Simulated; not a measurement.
## Which start gave this state of CrCuO$_{2}$?

System: CrCuO$_{2}$, an experimental structure (space group P6_3/mmc); the cell holds 8 atoms. Source: COD entry 8104065; the sample's temperature and pressure aren't taken into account, and it need not be the stable phase.

```yaml
crystal:
  lattice:
    - [2.97400, 0.00000, 0.00000]
    - [-1.48700, 2.57556, 0.00000]
    - [0.00000, 0.00000, 11.40000]
  atoms:
    - { symbol: Cu, position: [0.33333, 0.66667, 0.25000] }
    - { symbol: Cu, position: [0.66667, 0.33333, 0.75000] }
    - { symbol: O, position: [0.33333, 0.66667, 0.08810] }
    - { symbol: O, position: [0.66667, 0.33333, 0.58810] }
    - { symbol: O, position: [0.33333, 0.66667, 0.41190] }
    - { symbol: O, position: [0.66667, 0.33333, 0.91190] }
    - { symbol: Cr, position: [0.00000, 0.00000, 0.00000] }
    - { symbol: Cr, position: [0.00000, 0.00000, 0.50000] }
```

Site labels below count the atoms in this order, from 1.

These are results of an electronic-structure code, DFT, PBE, PAW, plane waves, scalar-relativistic, not measurements.

```
Plane-wave cutoff : 420 eV
k-point mesh      : 7×7×2 (Γ-centred)
Occupations       : Gaussian smearing, 0.02 eV
```

Site moments are integrals over atomic spheres and don't add up to the total.

A semilocal functional without U tends to delocalise d and f electrons, and can give a metal where the real compound is an insulator. Gaps of semilocal functionals run low against measured ones.

A plain SCF has the search for lower states switched off and ends at the first converged state.

One run gave this history:

| iteration | Harris–Foulkes energy + 22276 (eV) | largest residual (eV) | M (μB) | absolute moment (μB) |
| --- | --- | --- | --- | --- |
| 1 | 0.4403 | 9.39e+00 | 2.88 | 3.05 |
| 2 | 0.5066 | 4.12e+01 | 1.88 | 2.24 |
| 3 | 0.5063 | 2.60e+00 | 2.92 | 3.15 |
| 4 | 0.4628 | 5.94e-01 | 2.84 | 3.19 |
| 5 | 0.3962 | 8.30e-02 | 2.71 | 3.30 |
| 6 | 0.3683 | 1.17e-01 | 2.53 | 3.46 |
| 11 | 0.3064 | 9.69e-02 | 2.37 | 3.65 |
| 15 | 0.3489 | 5.26e-02 | 2.66 | 3.31 |
| 20 | 0.3453 | 7.30e-02 | 2.59 | 3.39 |
| 25 | 0.3380 | 1.09e-02 | 2.96 | 3.27 |
| 30 | 0.3528 | 6.64e-03 | 3.02 | 3.12 |
| 34 | 0.3552 | 5.94e-04 | 3.00 | 3.08 |
| 39 | 0.3557 | 6.65e-04 | 3.02 | 3.09 |
| 44 | 0.3562 | 4.73e-04 | 3.04 | 3.10 |
| 49 | 0.3569 | 8.49e-05 | 3.03 | 3.09 |
| 53 | 0.3569 | 1.89e-05 | 3.02 | 3.08 |
| 58 | 0.3569 | 7.48e-05 | 3.03 | 3.09 |
| 63 | 0.3569 | 2.68e-08 | 3.02 | 3.08 |

It ended magnetic with very unequal moments on like atoms, site moments Cu1 0.00, Cu2 0.00, Cr7 2.39, Cr8 0.04 μB, total 3.03 μB per cell, no gap on the k-mesh.

Problem. These set-ups ended in different states. Which one gave the run above?
A. parallel moments scaled by 0.1, plain SCF [Cu1 0.10, Cu2 0.10, Cr7 0.30, Cr8 0.30 μB]
B. opposed moments +-+-, plain SCF [Cu1 1.00, Cu2 -1.00, Cr7 3.00, Cr8 -3.00 μB]
C. a moment on one site alone, plain SCF [Cr7 3.00 μB]

Solution. C. The others ended as follows, with energies against this run: “opposed moments +-+-, plain SCF” antiferromagnetic, -171 meV/atom; “parallel moments scaled by 0.1, plain SCF” ferromagnetic, -170 meV/atom.

Cost: 3 timed runs behind this (inputs of 8 atoms) took 8.8 to 25 s of wall time each, on 2 threads (processor not recorded). The program was a development build.
